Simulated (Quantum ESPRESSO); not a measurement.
# MnAu under changes of volume

One of the cells (16.503 Å³/atom); the others are scaled copies at fixed shape and fractional positions:

```xyz
2
Lattice="3.2078 0.0000 0.0000 0.0000 3.2078 0.0000 0.0000 0.0000 3.2078" Properties=species:S:1:pos:R:3 pbc="T T T"
Au    0.0000    0.0000    0.0000
Mn    1.6039    1.6039    1.6039
```

The cell comes from a database or a generator and needn't be the stable form of this composition.

- Program: Quantum ESPRESSO 7.5
- Functional: LDA
- Potentials or basis: GBRV 1.5 LDA
- Cutoff: 612 eV
- Density cutoff: 4898 eV
- k mesh: 8 × 8 × 8
- Occupations: fermi-dirac, width 0.05 eV
- Spin: collinear spin, ferromagnetic start
- Starting moments: [0.0, 4.0] μB

| volume (Å³/atom) | energy over the lowest point (meV/atom) | pressure (GPa) | moment (μB per cell) |
| --- | --- | --- | --- |
| 15.513 | 0.00 | -5.4 | 3.85 |
| 15.843 | 13.65 | -8.1 | 3.87 |
| 16.173 | 32.32 | -10.3 | 3.91 |
| 16.503 | 55.09 | -12.1 | 3.96 |
| 16.834 | 81.16 | -13.5 | 4.03 |
| 17.164 | ? | ? | ? |
| 17.494 | 140.90 | -16.0 | 4.13 |

Question: What does the run at 17.164 Å³/atom give?

Answer: Energy over the lowest point 109.80 meV/atom; pressure -14.8 GPa; moment 4.08 μB per cell.

Worked out: A Birch-Murnaghan fit of order 3 (a polynomial in V^(-2/3)) to the other rows has no minimum within the range. It gives 109.97 meV/atom at 17.164 Å³/atom, against the run's 109.80, and -dE/dV = -14.5 GPa, against -14.8. A parabola through the other rows of the moment, of slope 0.182 μB per Å³/atom there, gives 4.07 μB, against the run's 4.08.

Energies are extrapolated to zero smearing.

Cost: 7 timed runs behind this (LDA single point; inputs of 2 atoms) took 18 to 28 s of wall time each (median 22 s), on 2 MPI ranks of Intel Xeon Platinum 8259CL (Skylake/Cascade Lake). Launch command: `OMP_NUM_THREADS=1 mpirun -n 2 pw.x -nk 2 -in pw.in > pw.out`. The hosts were shared, so the times are rough.
